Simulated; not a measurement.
All numbers below come from an electronic-structure code, DFT PBE, scalar-relativistic, plane waves, PAW. All cells share a 420 eV cutoff and Γ-centred k meshes spaced at most about 0.3 Å⁻¹ (about 0.25 or finer for metals, 2π included). Spin is collinear.

These are static total energies at zero pressure.

Question: Order these relaxed structures of YbPO4 by energy, lowest first, with the energy over the lowest of them.
A.
(parallel moments up to 0.8 μB)
```
CELL_PARAMETERS angstrom
-3.46767 3.46767 3.02394
3.46767 -3.46767 3.02394
3.46767 3.46767 -3.02394
ATOMIC_POSITIONS crystal
Yb 0.75000 0.25000 0.50000
Yb 0.00000 0.00000 0.00000
P 0.50000 0.50000 0.00000
P 0.25000 0.75000 0.50000
O 0.58572 0.91077 0.67495
O 0.66077 0.48582 0.82505
O 0.23582 0.91077 0.32505
O 0.66077 0.83572 0.17495
O 0.16428 0.33923 0.82505
O 0.08923 0.41428 0.32505
O 0.51418 0.33923 0.17495
O 0.08923 0.76418 0.67495
```

B.
(parallel moments up to 0.8 μB)
```
CELL_PARAMETERS angstrom
2.70716 -4.14122 0.00000
2.70716 4.14122 0.00000
0.00000 0.00000 7.32401
ATOMIC_POSITIONS crystal
Yb 0.00000 0.00000 0.00000
Yb 0.00000 0.00000 0.50000
P 0.64166 0.35834 0.25000
P 0.35834 0.64166 0.75000
O 0.29448 0.22983 0.25000
O 0.22983 0.29448 0.75000
O 0.74209 0.25791 0.07405
O 0.74209 0.25791 0.42595
O 0.25791 0.74209 0.57405
O 0.25791 0.74209 0.92595
O 0.77017 0.70552 0.25000
O 0.70552 0.77017 0.75000
```

Answer: A (0 meV/atom), B (50 meV/atom). Forms: A zircon type, I4_1/amd; B Cmcm. Counting O atoms around P and Yb (those within 1.25 times the shortest such distance or 1.15 times the sum of covalent radii): A has Yb 8, P 4; B has Yb 6, P 4. Origin: A, reached from a cell as deposited in COD, among other starts; B, invented.

In such compounds of Yb a zero gap at this level may well be an artefact, since no Hubbard U is applied. The magnetic state reached may not be the lowest. Cells relaxed within their symmetry can be saddle points. Some candidate types were left out of the draw beforehand, so a known form may be missing.
